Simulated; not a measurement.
A calculation with the unnamed code. Plane-wave DFT: an element X is put into a periodic supercell of the crystal below and the atoms relax. X is one of the candidates, and is told by the neutral defect's formation energy over the elements (uncorrected), its moments where the run had spin, and its relaxed neighbours, eight at most.

```
cell
1.0
    -1.9414    1.9414    2.7592
     1.9414   -1.9414    2.7592
     1.9414    1.9414   -2.7592
H La
3 1
Direct
  0.7500 0.2500 0.5000
  0.2500 0.7500 0.5000
  0.5000 0.5000 0.0000
  0.0000 0.0000 0.0000
```

host atoms in supercell: 32
functional: PBEsol
wave cutoff: 420 eV
k mesh: 4, 4, 4
k shift: 0, 0, 0 mesh steps
gaussian smearing: 0.05 eV
start displacement: 0 angstrom
electrons started on: no chosen atoms
candidate elements: Cl, Ca, Sc, Ti, Mn, Nb
found formation energy: 1.122 eV
found largest move from host sites: 0.224 angstrom

```
supercell vector  supercell times a (host cell vectors)  supercell times b (host cell vectors)  supercell times c (host cell vectors)
               A                                      0                                     -2                                     -2
               B                                     -2                                      0                                     -2
               C                                      2                                      2                                      2
```

| change element | change kind | change place a (host cell vectors) | change place b (host cell vectors) | change place c (host cell vectors) |
| --- | --- | --- | --- | --- |
| X | on La | -1 | -1 | -2 |

```tsv
found neighbour element	found neighbour distance (angstrom)
H	2.157
H	2.157
H	2.157
H	2.157
H	2.157
H	2.157
H	2.157
H	2.157
```

**Question.** Which element is X?

**Answer.** Sc.

Caveats: the atoms kept the symmetry of the start, so a distorted state could lie lower; the supercell is small.

Wall times: PBEsol single point (32 atoms), 6.5 s; PBEsol cell relaxation (4 atoms), 11 s; PBEsol relaxation (32 atoms), 23 s. They ran on 8 threads of Intel Xeon Platinum 8488C (Sapphire Rapids). Launch command: `dft run input.yaml --threads 8 --pin off --max-ram 14336MiB --backend cpu --events-out ev --progress --plain --runs-dir out`. The times give a sense of scale, and aren't a controlled comparison. The machines were shared, and the program was a development build.
